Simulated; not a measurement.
## Hf2N2O (P2_1/m), a vibration from a frozen displacement

Theory: DFT PBEsol, scalar-relativistic, plane waves, PAW. The runs took a 420 eV cutoff, a Γ-centred 8×8×4 mesh and Gaussian smearing (0.05 eV). Spin–orbit coupling is left out, which matters for the heavy elements here. No spin polarisation. Energies are free energies at this smearing, counted from the undisturbed cell; pressure is positive in compression.

Reference structure (relaxed at this level; it needn't be the usual structure):

```
CELL_PARAMETERS angstrom
4.25843 0.00000 -0.01617
0.00000 3.40227 0.00000
-1.55598 0.00000 8.43514
ATOMIC_POSITIONS crystal
Hf 0.20986 0.75000 0.89403
Hf 0.37901 0.75000 0.32802
Hf 0.62099 0.25000 0.67198
Hf 0.79014 0.25000 0.10597
N 0.16659 0.25000 0.75035
N 0.28565 0.25000 0.09760
N 0.71435 0.75000 0.90240
N 0.83341 0.75000 0.24965
O 0.68831 0.75000 0.56100
O 0.31169 0.25000 0.43900
```

Every Hf atom is moved by x along the Cartesian unit vector (0.002, -0.704, 0.710); the cell and all other atoms stay fixed. The cell's volume is 122.13 Å³; the moved atoms weigh 713.960 u together and the others 88.026 u.

| x (Å) | ΔE (meV/cell) | total force on the moved atoms along the move (eV/Å) | pressure (GPa) |
| --- | --- | --- | --- |
| -0.1000 | 200.47 | 4.1042 | 1.0961 |
| -0.0500 | 49.23 | 1.9809 | 0.2878 |
| 0.0000 | 0.00 | 0.0000 | 0.0218 |
| 0.0750 | 111.60 | -3.0159 | 0.6227 |

Task: What frequency belongs to this motion?

Result: The force constant is k = −dF/dx = 39.855 eV/Å², from the parabola through x = -0.0500, 0 and 0.0750. In every cell the moved atoms swing against the rest, so the mass is μ = m₁m₂/(m₁ + m₂) = 78.364 u, and ν̃ = 521.5 cm⁻¹ × √(|k|/μ) = 372 cm⁻¹. The pattern needn't be a normal mode: ν̃² is then a weighted mean of the squared nonzero frequencies at the zone centre of this cell, taken without macroscopic field, so it lies between the lowest and the highest of them.

Task: How far does the harmonic law reach?

Result: At x = -0.100 Å, kx²/2 = 199.28 meV against the computed 200.47 meV (+0.6 %): the well is still close to harmonic there.

Cost: 4 runs of about 7.4 core-minutes in all, on Intel Xeon Platinum 8488C (Sapphire Rapids) (shared hosts).